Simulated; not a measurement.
The following input was run with an electronic-structure code.

```yaml
crystal:
  lattice:
    - [10.9, 0.0, 0.0]
    - [0.0, 9.3, 0.0]
    - [0.0, 0.0, 3.5999026065]
  atoms:
    - { symbol: Zn, position: [0.4133050978, 0.5, 0.0], spin: 0.5 }
    - { symbol: O, position: [0.4133050978, 0.5, 0.5], spin: 0.5 }
    - { symbol: O, position: [0.5866949022, 0.5, 0.0], spin: 0.5 }
    - { symbol: Zn, position: [0.5866949022, 0.5, 0.5], spin: 0.5 }
basis:
  ecutwfc: 420
kpoints:
  mp_grid: { grid: [1, 1, 18] }
hamiltonian:
  xc: pbe
scf:
  occupations: { method: gaussian, width: 0.05 }
output:
  forces: true
  stress: true
  eigenvalues: true
  populations: true
  write_density: true
  write_potential: true
  elf: true
  volumetric_format: npy
magnetization:
  spin_polarized: true
relax:
  adjacent_minimum: "off"
  f_tol: 0.01
  max_steps: 45
  cell: { fix: [a, b, alpha, beta, gamma], stress_tol: 0.03 }
```

Command:
```bash
dft run input.yaml --threads 2 --pin off --max-ram 5120MiB --backend cpu --events-out ev --progress --plain --runs-dir out
```

Method: DFT PBE, scalar-relativistic, plane waves, PAW.

Part of what the program printed, abridged:

```
Pseudopotentials: kind: paw
Pseudopotential: Zn, paw, valence charge 12, recommended cutoff 420 eV (normal)
Pseudopotential: O, paw, valence charge 6, recommended cutoff 420 eV (normal)
Functional definition: PBE
Crystal: 4 atoms, lattice volume = 364.922 Å³
Basis set: ecut = 420 eV, 7083 PW (Γ), exchange–correlation on 150×128×50 points (8 copies of the dense FFT grid, shifted against one another)
Bands: 23, of which v1, the nominal top of the filled ones, is band 18 counted from 1 (17 counted from 0)
Symmetry: 8 space group operations
Space group: Pmma (ITA 51), of the structure as read, at distance tolerance 7.1e-5 Å
Magnetic group: BNS 51.289 (UNI 387), of the structure as read, at distance tolerance 7.1e-5 Å
k-points: 10 of 18
Initial density: superposition of atomic densities (neutral atoms: chi_scale 0, normalization atom)
Starting moments: Σ|m| = 2 μB on 4 of 4 sites
Initial wavefunctions: pseudopotential atomic-orbital guess
Functional: x = pbe(κ = 0.804, μ = 0.21951497), c = pbe(β = 0.06672455)
SCF iter   1: F=—  HF=-7775.615833 eV  |F-HF|=—  |Δ(HF+E_count)|=         —  Δρ=4.40e-2 (↑2.84e-2 ↓4.40e-2) dr2=1.68e1  dr2_m=1.32e0  M=0.000 μB ∫|m|=0.198 μB  β_m=0.30  ethr=3.10e-3  ⟨swp⟩=6.8  Hψ=2421  notcnv=0
spin=Collinear: Resta preconditioning applied to the charge; magnetization (m = ρ↑ − ρ↓) channel mixes plain (no charge-response kernel on spin).
SCF iter   2: F=—  HF=-7771.191572 eV  |F-HF|=—  |Δ(HF+E_count)|=    4.42e0  Δρ=1.84e-2 (↑1.41e-2 ↓1.84e-2) dr2=1.31e0  dr2_m=6.59e-1  M=0.000 μB ∫|m|=0.182 μB  β_m=0.30  ethr=3.10e-3  ⟨swp⟩=3.4  Hψ=1146  notcnv=0  defer=20
SCF iter   3: F=—  HF=-7770.931843 eV  |F-HF|=—  |Δ(HF+E_count)|=   2.60e-1  Δρ=1.26e-2 (↑1.26e-2 ↓1.11e-2) dr2=2.83e-1  dr2_m=3.36e-1  M=0.000 μB ∫|m|=0.151 μB  β_m=0.30  ethr=3.10e-3  ⟨swp⟩=2.3  Hψ=852  notcnv=0  defer=20
SCF iter   4: F=—  HF=-7770.885806 eV  |F-HF|=—  |Δ(HF+E_count)|=   4.60e-2  Δρ=7.79e-3 (↑6.67e-3 ↓7.79e-3) dr2=2.97e-2  dr2_m=1.71e-1  M=0.000 μB ∫|m|=0.120 μB  β_m=0.30  ethr=7.85e-4  ⟨swp⟩=2.7  Hψ=868  notcnv=0  defer=20
SCF iter   5: F=—  HF=-7770.898120 eV  |F-HF|=—  |Δ(HF+E_count)|=   1.23e-2  Δρ=5.27e-3 (↑5.08e-3 ↓5.27e-3) dr2=2.40e-3  dr2_m=8.87e-2  M=0.000 μB ∫|m|=0.096 μB  β_m=0.30  ethr=8.24e-5  ⟨swp⟩=2.0  Hψ=841  notcnv=0  defer=20
SCF iter   6: F=—  HF=-7770.908109 eV  |F-HF|=—  |Δ(HF+E_count)|=   9.99e-3  Δρ=4.06e-3 (↑3.44e-3 ↓4.06e-3) dr2=5.65e-3  dr2_m=4.64e-2  M=0.000 μB ∫|m|=0.076 μB  β_m=0.30  ethr=6.67e-6  ⟨swp⟩=2.0  Hψ=1037  notcnv=0  defer=20
Mixer restart at iter 6: flushing history
spin-set hold released at iteration 6 (site moments contracting): the magnetisation degrees of freedom join the quasi-Newton model from the next iteration; the mixer history was flushed
SCF iter   7: F=—  HF=-7770.911371 eV  |F-HF|=—  |Δ(HF+E_count)|=   3.26e-3  Δρ=2.72e-3 (↑2.70e-3 ↓2.72e-3) dr2=4.08e-4  dr2_m=2.45e-2  M=0.000 μB ∫|m|=0.061 μB  β_m=0.63  ethr=6.67e-6  ⟨swp⟩=2.0  Hψ=752  notcnv=0  defer=20
SCF iter   8: F=—  HF=-7770.919565 eV  |F-HF|=—  |Δ(HF+E_count)|=   8.19e-3  Δρ=1.33e-3 (↑6.98e-4 ↓1.33e-3) dr2=1.22e-2  dr2_m=5.49e-4  M=0.000 μB ∫|m|=0.018 μB  β_m=0.51  ethr=1.13e-6  ⟨swp⟩=2.5  Hψ=963  notcnv=0  defer=20
SCF iter   9: F=—  HF=-7770.916680 eV  |F-HF|=—  |Δ(HF+E_count)|=   2.89e-3  Δρ=1.64e-4 (↑1.64e-4 ↓1.55e-4) dr2=5.76e-6  dr2_m=8.32e-5  M=0.000 μB ∫|m|=0.010 μB  β_m=0.75  ethr=1.13e-6  ⟨swp⟩=3.0  Hψ=1061  notcnv=0  defer=20
SCF iter  10: F=—  HF=-7770.916268 eV  |F-HF|=—  |Δ(HF+E_count)|=   4.12e-4  Δρ=8.07e-5 (↑8.07e-5 ↓7.88e-5) dr2=2.18e-5  dr2_m=1.18e-5  M=0.000 μB ∫|m|=0.004 μB  β_m=0.74  ethr=1.60e-8  ⟨swp⟩=3.0  Hψ=1052  notcnv=0  defer=20
SCF iter  11: F=—  HF=-7770.916269 eV  |F-HF|=—  |Δ(HF+E_count)|=   1.20e-6  Δρ=4.05e-5 (↑3.62e-5 ↓4.05e-5) dr2=8.83e-6  dr2_m=1.34e-6  M=0.000 μB ∫|m|=0.001 μB  β_m=0.60  ethr=1.60e-8  ⟨swp⟩=2.3  Hψ=830  notcnv=0  defer=20
SCF iter  12: F=—  HF=-7770.916266 eV  |F-HF|=—  |Δ(HF+E_count)|=   3.28e-6  Δρ=1.71e-5 (↑1.50e-5 ↓1.71e-5) dr2=1.48e-6  dr2_m=2.42e-7  M=0.000 μB ∫|m|=0.001 μB  β_m=0.71  ethr=1.60e-8  ⟨swp⟩=2.0  Hψ=760  notcnv=0  defer=20
SCF iter  13: F=—  HF=-7770.916266 eV  |F-HF|=—  |Δ(HF+E_count)|=   6.43e-7  Δρ=3.68e-6 (↑3.20e-6 ↓3.68e-6) dr2=6.48e-8  dr2_m=1.21e-8  M=0.000 μB ∫|m|=0.000 μB  β_m=0.85  ethr=2.78e-10  ⟨swp⟩=14.2  Hψ=3804  notcnv=0
SCF iter  14: F=—  HF=-7770.916266 eV  |F-HF|=—  |Δ(HF+E_count)|=   2.80e-8  Δρ=4.08e-7 (↑3.50e-7 ↓4.08e-7) dr2=7.62e-10  dr2_m=1.44e-10  M=0.000 μB ∫|m|=0.000 μB  β_m=0.91  ethr=1.80e-10  ⟨swp⟩=8.7  Hψ=2998  notcnv=0
SCF iter  15: F=-7770.916266 eV  HF=-7770.916266 eV  |F-HF|=2.73e-12  |Δ(HF+E_count)|=  3.09e-10  Δρ=3.01e-8 (↑2.61e-8 ↓3.01e-8) dr2=6.35e-12  dr2_m=4.99e-13  M=0.000 μB ∫|m|=0.000 μB  ethr=2.12e-12  ⟨swp⟩=6.8  Hψ=2432  notcnv=0
WARN: the starting moments were not kept: the SCF closed with an absolute magnetisation of 7.4e-7 μB, where they sum to 2 μB in size (4 sites). That is at most 0.1 of that sum. Measured as dr2_m measures the in/out step, that magnetisation stands 1.3e-13 eV from none, at or under the dr2_threshold of 1.0e-7 eV: it is no larger than a step whose dr2_m would equal this threshold. The system may hold no moment; this SCF shows only that its start led to no more than that. To try another start: raise the starting moments (crystal.atoms[].spin, magnetization.per_species, magnetization.initial_magnetization, or on a non-collinear deck that types none of these the spinor_matrix: blocks that start it ...
SCF 1 converged in 15 iterations: F = -7770.916266 eV  dr2 = 6.35e-12
relax step   1: F+E_penalty+E_count = -7770.91626554 eV  Δ(F+E_penalty+E_count) = +0.000e0 eV  max|allowed force component| = 2.377e0 eV/Å  Δτ_max = 0.0000 Å  P = +2.271 GPa  Ω = 364.922 Å³  fix = [a, b, alpha, beta, gamma]  reactions: a +3.819, b -0.003 GPa (15 SCF iters, accepted)
Crystal: 4 atoms, lattice volume = 368.666 Å³
Basis set: ecut = 420 eV, 7163 PW (Γ), exchange–correlation on 150×128×50 points (8 copies of the dense FFT grid, shifted against one another)
Initial density: handed on by an earlier stage of this run
Starting moments: Σ|m| = 2 μB on 4 of 4 sites; this step starts from the density that it was given
Initial wavefunctions: those handed on with the density
SCF iter   1: F=—  HF=-7771.214556 eV  |F-HF|=—  |Δ(HF+E_count)|=         —  Δρ=2.58e-3 (↑1.76e-3 ↓2.58e-3) dr2=2.68e-2  dr2_m=9.58e-3  M=0.000 μB ∫|m|=0.014 μB  β_m=0.30  ethr=7.28e-5  ⟨swp⟩=1.0  Hψ=2368  notcnv=0
spin=Collinear: Resta preconditioning applied to the charge; magnetization (m = ρ↑ − ρ↓) channel mixes plain (no charge-response kernel on spin).
SCF iter   2: F=—  HF=-7771.210448 eV  |F-HF|=—  |Δ(HF+E_count)|=   4.11e-3  Δρ=1.64e-3 (↑1.11e-3 ↓1.64e-3) dr2=5.40e-3  dr2_m=4.86e-3  M=0.000 μB ∫|m|=0.010 μB  β_m=0.43  ethr=7.28e-5  ⟨swp⟩=2.5  Hψ=774  notcnv=0
SCF iter   3: F=—  HF=-7771.210804 eV  |F-HF|=—  |Δ(HF+E_count)|=   3.56e-4  Δρ=6.67e-4 (↑5.75e-4 ↓6.67e-4) dr2=1.01e-3  dr2_m=9.42e-4  M=0.000 μB ∫|m|=0.005 μB  β_m=0.49  ethr=1.50e-5  ⟨swp⟩=2.0  Hψ=739  notcnv=0
SCF iter   4: F=—  HF=-7771.211078 eV  |F-HF|=—  |Δ(HF+E_count)|=   2.74e-4  Δρ=1.35e-4 (↑1.35e-4 ↓7.78e-5) dr2=4.91e-5  dr2_m=2.63e-5  M=0.000 μB ∫|m|=0.001 μB  β_m=0.58  ethr=2.81e-6  ⟨swp⟩=2.4  Hψ=795  notcnv=0
   ...
SCF 6 converged in 8 iterations: F = -7771.460418 eV  dr2 = 5.44e-11
relax step   6: F+E_penalty+E_count = -7771.46041780 eV  Δ(F+E_penalty+E_count) = -8.437e-3 eV  max|allowed force component| = 3.613e-2 eV/Å  Δτ_max = 0.0249 Å  P = +0.005 GPa  Ω = 365.439 Å³  energy of the carried Pulay correction = -2.700e-4 eV  fix = [a, b, alpha, beta, gamma]  reactions: a +0.025, b -0.003 GPa (8 SCF iters, dr2 threshold 4.00e-7 eV, accepted)
Crystal: 4 atoms, lattice volume = 365.255 Å³
SCF iter   1: F=—  HF=-7771.460799 eV  |F-HF|=—  |Δ(HF+E_count)|=         —  Δρ=3.77e-4 (↑2.97e-4 ↓3.77e-4) dr2=1.30e-4  dr2_m=3.49e-4  M=0.000 μB ∫|m|=0.001 μB  β_m=0.30  ethr=3.98e-7  ⟨swp⟩=2.8  Hψ=2446  notcnv=0
spin=Collinear: Resta preconditioning applied to the charge; magnetization (m = ρ↑ − ρ↓) channel mixes plain (no charge-response kernel on spin).
SCF iter   2: F=—  HF=-7771.460832 eV  |F-HF|=—  |Δ(HF+E_count)|=   3.31e-5  Δρ=2.62e-4 (↑2.04e-4 ↓2.62e-4) dr2=3.99e-5  dr2_m=1.73e-4  M=0.000 μB ∫|m|=0.001 μB  β_m=0.58  ethr=3.62e-7  ⟨swp⟩=2.8  Hψ=748  notcnv=0
SCF iter   3: F=—  HF=-7771.460830 eV  |F-HF|=—  |Δ(HF+E_count)|=   1.40e-6  Δρ=7.28e-5 (↑7.09e-5 ↓7.28e-5) dr2=4.72e-5  dr2_m=3.79e-6  M=0.000 μB ∫|m|=0.000 μB  β_m=0.48  ethr=1.11e-7  ⟨swp⟩=2.0  Hψ=815  notcnv=0
SCF iter   4: F=—  HF=-7771.460818 eV  |F-HF|=—  |Δ(HF+E_count)|=   1.23e-5  Δρ=7.50e-6 (↑7.50e-6 ↓6.31e-6) dr2=2.94e-7  dr2_m=9.22e-8  M=0.000 μB ∫|m|=0.000 μB  β_m=0.60  ethr=1.11e-7  ⟨swp⟩=2.0  Hψ=796  notcnv=0
SCF iter   5: F=-7771.460818 eV  HF=-7771.460818 eV  |F-HF|=8.79e-10  |Δ(HF+E_count)|=   7.95e-8  Δρ=1.80e-6 (↑1.47e-6 ↓1.80e-6) dr2=1.87e-8  dr2_m=3.52e-9  M=0.000 μB ∫|m|=0.000 μB  β_m=0.70  ethr=2.27e-10  ⟨swp⟩=10.6  Hψ=3316  notcnv=0
SCF iter   6: F=-7771.460818 eV  HF=-7771.460818 eV  |F-HF|=9.81e-9  |Δ(HF+E_count)|=   9.72e-9  Δρ=1.22e-6 (↑1.22e-6 ↓1.00e-6) dr2=1.01e-8  dr2_m=5.25e-10  M=0.000 μB ∫|m|=0.000 μB  β_m=0.61  ethr=5.20e-11  ⟨swp⟩=5.0  Hψ=2710  notcnv=0
SCF iter   7: F=-7771.460818 eV  HF=-7771.460818 eV  |F-HF|=7.06e-10  |Δ(HF+E_count)|=   1.71e-9  Δρ=4.24e-7 (↑2.01e-7 ↓4.24e-7) dr2=5.38e-10  dr2_m=1.74e-10  M=0.000 μB ∫|m|=0.000 μB  β_m=0.65  ethr=2.82e-11  ⟨swp⟩=5.0  Hψ=2685  notcnv=0
SCF iter   8: F=-7771.460818 eV  HF=-7771.460818 eV  |F-HF|=5.82e-11  |Δ(HF+E_count)|=   1.04e-9  Δρ=9.58e-8 (↑5.42e-8 ↓9.58e-8) dr2=2.02e-11  dr2_m=1.45e-11  M=0.000 μB ∫|m|=0.000 μB  ethr=1.49e-12  ⟨swp⟩=4.0  Hψ=2381  notcnv=0
the starting moments were not kept: the SCF closed with an absolute magnetisation of 3.5e-6 μB, where they sum to 2 μB in size (4 sites). That is at most 0.1 of that sum. Measured as dr2_m measures the in/out step, that magnetisation stands 2.0e-12 eV from none, at or under the dr2_threshold of 8.2e-8 eV: it is no larger than a step whose dr2_m would equal this threshold.
SCF 7 converged in 8 iterations: F = -7771.460818 eV  dr2 = 2.02e-11
relax step   7: F+E_penalty+E_count = -7771.46081819 eV  Δ(F+E_penalty+E_count) = -4.004e-4 eV  max|allowed force component| = 1.054e-2 eV/Å  Δτ_max = 0.0062 Å  P = -0.001 GPa  Ω = 365.255 Å³  energy of the carried Pulay correction = -1.739e-4 eV  fix = [a, b, alpha, beta, gamma]  reactions: a +0.004, b -0.003 GPa (8 SCF iters, dr2 threshold 8.16e-8 eV, accepted)
Crystal: 4 atoms, lattice volume = 365.176 Å³
SCF iter   1: F=—  HF=-7771.460939 eV  |F-HF|=—  |Δ(HF+E_count)|=         —  Δρ=1.66e-4 (↑1.29e-4 ↓1.66e-4) dr2=3.53e-5  dr2_m=6.62e-5  M=0.000 μB ∫|m|=0.001 μB  β_m=0.30  ethr=1.07e-7  ⟨swp⟩=2.2  Hψ=2259  notcnv=0
spin=Collinear: Resta preconditioning applied to the charge; magnetization (m = ρ↑ − ρ↓) channel mixes plain (no charge-response kernel on spin).
SCF iter   2: F=—  HF=-7771.460944 eV  |F-HF|=—  |Δ(HF+E_count)|=   4.43e-6  Δρ=1.16e-4 (↑8.86e-5 ↓1.16e-4) dr2=1.10e-5  dr2_m=3.28e-5  M=0.000 μB ∫|m|=0.000 μB  β_m=0.57  ethr=9.80e-8  ⟨swp⟩=2.7  Hψ=717  notcnv=0
SCF iter   3: F=—  HF=-7771.460951 eV  |F-HF|=—  |Δ(HF+E_count)|=   7.48e-6  Δρ=3.19e-5 (↑3.12e-5 ↓3.19e-5) dr2=8.88e-6  dr2_m=8.05e-7  M=0.000 μB ∫|m|=0.000 μB  β_m=0.48  ethr=3.05e-8  ⟨swp⟩=2.1  Hψ=804  notcnv=0
SCF iter   4: F=—  HF=-7771.460949 eV  |F-HF|=—  |Δ(HF+E_count)|=   1.98e-6  Δρ=4.47e-6 (↑4.47e-6 ↓3.95e-6) dr2=6.77e-8  dr2_m=4.28e-8  M=0.000 μB ∫|m|=0.000 μB  β_m=0.58  ethr=2.47e-8  ⟨swp⟩=2.0  Hψ=785  notcnv=0
SCF iter   5: F=—  HF=-7771.460892 eV  |F-HF|=—  |Δ(HF+E_count)|=   5.74e-5  Δρ=1.03e-6 (↑8.90e-7 ↓1.03e-6) dr2=5.80e-9  dr2_m=1.30e-9  M=0.000 μB ∫|m|=0.000 μB  β_m=0.64  ethr=1.93e-11  ⟨swp⟩=6.8  Hψ=3025  notcnv=0
SCF iter   6: F=-7771.460892 eV  HF=-7771.460892 eV  |F-HF|=1.39e-9  |Δ(HF+E_count)|=   2.11e-9  Δρ=6.01e-7 (↑6.01e-7 ↓4.99e-7) dr2=2.14e-9  dr2_m=2.54e-10  M=0.000 μB ∫|m|=0.000 μB  β_m=0.59  ethr=1.61e-11  ⟨swp⟩=5.0  Hψ=2597  notcnv=0
SCF iter   7: F=-7771.460892 eV  HF=-7771.460892 eV  |F-HF|=2.67e-10  |Δ(HF+E_count)|=  1.96e-10  Δρ=1.95e-7 (↑1.03e-7 ↓1.95e-7) dr2=7.23e-11  dr2_m=5.19e-11  M=0.000 μB ∫|m|=0.000 μB  β_m=0.70  ethr=5.94e-12  ⟨swp⟩=4.8  Hψ=2519  notcnv=0
SCF iter   8: F=-7771.460892 eV  HF=-7771.460892 eV  |F-HF|=1.18e-11  |Δ(HF+E_count)|=  3.16e-10  Δρ=3.84e-8 (↑2.74e-8 ↓3.84e-8) dr2=2.10e-12  dr2_m=3.14e-12  M=0.000 μB ∫|m|=0.000 μB  ethr=1.00e-12  ⟨swp⟩=3.9  Hψ=2190  notcnv=0
the starting moments were not kept: the SCF closed with an absolute magnetisation of 1.6e-6 μB, where they sum to 2 μB in size (4 sites). That is at most 0.1 of that sum. Measured as dr2_m measures the in/out step, that magnetisation stands 5.0e-13 eV from none, at or under the dr2_threshold of 6.9e-9 eV: it is no larger than a step whose dr2_m would equal this threshold.
SCF 8 converged in 8 iterations: F = -7771.460892 eV  dr2 = 2.10e-12
relax step   8: F+E_penalty+E_count = -7771.46089171 eV  Δ(F+E_penalty+E_count) = -7.352e-5 eV  max|allowed force component| = 6.035e-5 eV/Å  Δτ_max = 0.0027 Å  P = -0.002 GPa  Ω = 365.176 Å³  energy of the carried Pulay correction = -1.326e-4 eV  fix = [a, b, alpha, beta, gamma]  reactions: a -0.002, b -0.002 GPa (8 SCF iters, accepted)
Initial wavefunctions: pseudopotential atomic-orbital guess (no wavefunctions were taken with the density)
SCF iter   1: F=—  HF=-7771.460496 eV  |F-HF|=—  |Δ(HF+E_count)|=         —  Δρ=1.24e-5 (↑1.24e-5 ↓1.24e-5) dr2=6.15e-8  dr2_m=3.27e-12  M=0.000 μB ∫|m|=0.000 μB  β_m=0.30  ethr=3.29e-7  ⟨swp⟩=3.3  Hψ=3768  notcnv=0
spin=Collinear: Resta preconditioning applied to the charge; magnetization (m = ρ↑ − ρ↓) channel mixes plain (no charge-response kernel on spin).
SCF iter   2: F=—  HF=-7771.460648 eV  |F-HF|=—  |Δ(HF+E_count)|=   1.53e-4  Δρ=8.64e-6 (↑8.64e-6 ↓8.64e-6) dr2=2.49e-8  dr2_m=1.89e-12  M=0.000 μB ∫|m|=0.000 μB  β_m=0.50  ethr=1.71e-10  ⟨swp⟩=2.0  Hψ=820  notcnv=0
SCF iter   3: F=—  HF=-7771.460927 eV  |F-HF|=—  |Δ(HF+E_count)|=   2.79e-4  Δρ=2.59e-6 (↑2.59e-6 ↓2.59e-6) dr2=3.65e-9  dr2_m=4.15e-13  M=0.000 μB ∫|m|=0.000 μB  β_m=0.51  ethr=6.93e-11  ⟨swp⟩=3.0  Hψ=870  notcnv=0
SCF iter   4: F=—  HF=-7771.460980 eV  |F-HF|=—  |Δ(HF+E_count)|=   5.37e-5  Δρ=3.90e-7 (↑3.90e-7 ↓3.90e-7) dr2=8.36e-10  dr2_m=8.76e-14  M=0.000 μB ∫|m|=0.000 μB  β_m=0.75  ethr=1.01e-11  ⟨swp⟩=3.0  Hψ=882  notcnv=0
SCF iter   5: F=—  HF=-7771.460982 eV  |F-HF|=—  |Δ(HF+E_count)|=   1.24e-6  Δρ=1.63e-7 (↑1.62e-7 ↓1.63e-7) dr2=1.81e-10  dr2_m=1.26e-14  M=0.000 μB ∫|m|=0.000 μB  β_m=0.64  ethr=2.32e-12  ⟨swp⟩=2.9  Hψ=852  notcnv=0
SCF iter   6: F=—  HF=-7771.460982 eV  |F-HF|=—  |Δ(HF+E_count)|=   1.74e-7  Δρ=5.86e-8 (↑5.86e-8 ↓5.74e-8) dr2=5.11e-11  dr2_m=2.57e-15  M=0.000 μB ∫|m|=0.000 μB  β_m=0.60  ethr=1.00e-12  ⟨swp⟩=2.0  Hψ=780  notcnv=0
SCF iter   7: F=-7771.460982 eV  HF=-7771.460982 eV  |F-HF|=1.34e-9  |Δ(HF+E_count)|=  1.41e-10  Δρ=1.32e-8 (↑1.32e-8 ↓1.25e-8) dr2=1.39e-12  dr2_m=1.33e-15  M=0.000 μB ∫|m|=0.000 μB  ethr=1.00e-12  ⟨swp⟩=5.3  Hψ=2313  notcnv=0
the starting moments were not kept: the SCF closed with an absolute magnetisation of 3.1e-8 μB, where they sum to 2 μB in size (4 sites). That is at most 0.1 of that sum. Measured as dr2_m measures the in/out step, that magnetisation stands 2.3e-16 eV from none, at or under the dr2_threshold of 1.4e-11 eV: it is no larger than a step whose dr2_m would equal this threshold.
SCF 9 converged in 7 iterations: F = -7771.460982 eV  dr2 = 1.39e-12
WARN: The output density's exchange-correlation potential varies sharply where the density is thin. Do not read a vacuum level from v_tot or v_xc, or from such a field of the output density. On a cell that repeats whose density bears no net charge and no dipole along the vacuum's axis use v_es (v_loc + v_h of the components); under efield.dipole_correction with no amplitude use v_es + v_field, which holds any external_charges[].barrier, or the levels of the report's work_function block, which leave it out; under a non-zero efield.amplitude the vacuum is tilted and has no level; on a cell that repeats and bears such a dipole with no correction it is tilted too, and efield.dipole_correction wi ...
SCF converged after 7 iterations
Magnetization: 0.0000 μB (18.0000 up, 18.0000 down)
Absolute magnetization: 0.0000 μB (∫|ρ↑−ρ↓|, with the PAW one-centre terms)
Spin contamination: 0.0000 ħ² per cell (⟨S²⟩ above its minimum at these occupations)
Per-site moments (μB) at R_I (Å): [(0.0, 0.74334438), (-6.19409315e-9, 0.74334438), (-6.19409306e-9, 0.74334438), (0.0, 0.74334438)]
Free energy (F): -7771.460982 eV
Harris-Foulkes:  -7771.460982 eV  (|F-HF|=1.34e-9)
Internal energy: -7771.460982 eV  (E = F + TS)
E sigma→0 (E₀):  -7771.460982 eV
Fermi energy:    -2.771117 eV
--- Per-component energies (eV) ---
  E_band       = -338.241948
  E_kinetic    = 607.682403
  E_local      = -12135.106476  (includes V_loc(G=0)·N_el)
  E_nonlocal   = 1328.924828
  E_hartree    = 5508.184345
  E_xc         = -418.322913
  E_vxc        = -287.285738  (∫ρ·V_xc dr)
  E_paw        = -3974.320983  (= ΣΔE_a)
  E_vpaw       = -868.829722  (= ΣTr[D̂ρ^β])
  E_aug_tail   = 0.004134  (compensation charges beyond the density's cutoff)
  E_ewald      = 1311.493679
  E_smearing   =  0.000000  (= −TS)
--- Forces (eV/Å), atoms counted from 1 ---
  atom   1  Zn    -0.00000740     0.00000000     0.00000000
  atom   2  O      0.00004599     0.00000000     0.00000000
  atom   3  O     -0.00004599     0.00000000     0.00000000
  atom   4  Zn     0.00000740     0.00000000     0.00000000
--- Stress (GPa, compression-positive) ---
       -0.003144       0.000000       0.000000
        0.000000       0.004450       0.000000
        0.000000       0.000000      -0.017372
  P = ⅓ Tr σ = -0.0054 GPa (-0.054 kbar)
--- Band table (eV; the first three rows and the last of 20) ---
  k-point 0 ↑: bands = ["-21.2261", "-20.7078", "-9.2817", "-9.2789", "-9.2370", "-9.1452", "-9.1170", "-9.0644", "-9.0082", "-8.8590", "-8.8040", "-8.4737", "-7.5508", "-6.6606", "-6.6030", "-6.0036", "-5.0477", "-4.8412", "-1.6264", "-0.1113", "1.3819", "1.5548", "1.8467"]
  k-point 1 ↑: bands = ["-21.2095", "-20.6969", "-9.3247", "-9.2915", "-9.2415", "-9.1472", "-9.1215", "-9.0495", "-9.0221", "-8.9154", "-8.8435", "-8.6345", "-7.4858", "-6.8215", "-6.3980", "-5.9597", "-5.0179", "-4.7633", "-1.5160", "-0.0573", "1.3957", "1.5967", "1.8815"]
  k-point 2 ↑: bands = ["-21.1607", "-20.6654", "-9.4238", "-9.3320", "-9.2589", "-9.2072", "-9.1284", "-9.0954", "-9.0555", "-9.0329", "-8.9901", "-8.9013", "-7.3627", "-6.9324", "-6.1476", "-5.8341", "-4.9327", "-4.5683", "-1.2088", "0.1009", "1.4347", "1.7215", "1.9862"]
  k-point 9 ↓: bands = ["-20.4609", "-20.4609", "-11.3127", "-11.3127", "-9.7947", "-9.7947", "-9.5997", "-9.5997", "-9.0650", "-9.0650", "-9.0018", "-9.0018", "-6.8314", "-6.8314", "-4.2936", "-4.2936", "-4.1993", "-4.1993", "1.8854", "1.8854", "2.2348", "2.2348", "3.1420"]
--- Relaxed structure (8 steps of the walk, 8 accepted, 1 SCFs on fresh bases) ---
  F+E_penalty+E_count = -7771.46098191 eV   max|allowed force component| = 4.599e-5 eV/Å   (the final SCF, on the basis selected at the relaxed cell)
  cell:  # Å, volume = 365.1757 Å³
    - [10.9, -8.69710777e-138, -5.97660695e-127]
    - [-7.42046810e-138, 9.3, -6.16608055e-127]
    - [-1.97387183e-127, -2.38680531e-127, 3.60240375]
  atoms:
    - { symbol: Zn, position: [0.40129439, 0.5, 0.0] }
    - { symbol: O, position: [0.39623173, 0.5, 0.5] }
    - { symbol: O, position: [0.60376826, 0.5, 0.0] }
    - { symbol: Zn, position: [0.59870560, 0.5, 0.5] }
--- Löwdin populations: 4 sites ---
  site symbol q [e]    m [muB]
     0     Zn     10.5567     0.0000
     1      O      7.2614     0.0000
     2      O      7.2614     0.0000
     3     Zn     10.5567     0.0000
  spilling = 0.010109 (of n_electrons = 36.000000)
```

The relaxation met its thresholds.

The run took 67 s on 2 threads of Intel(R) Xeon(R) 6975P-C (Granite Rapids), on a shared host, peak memory 0.79 GiB.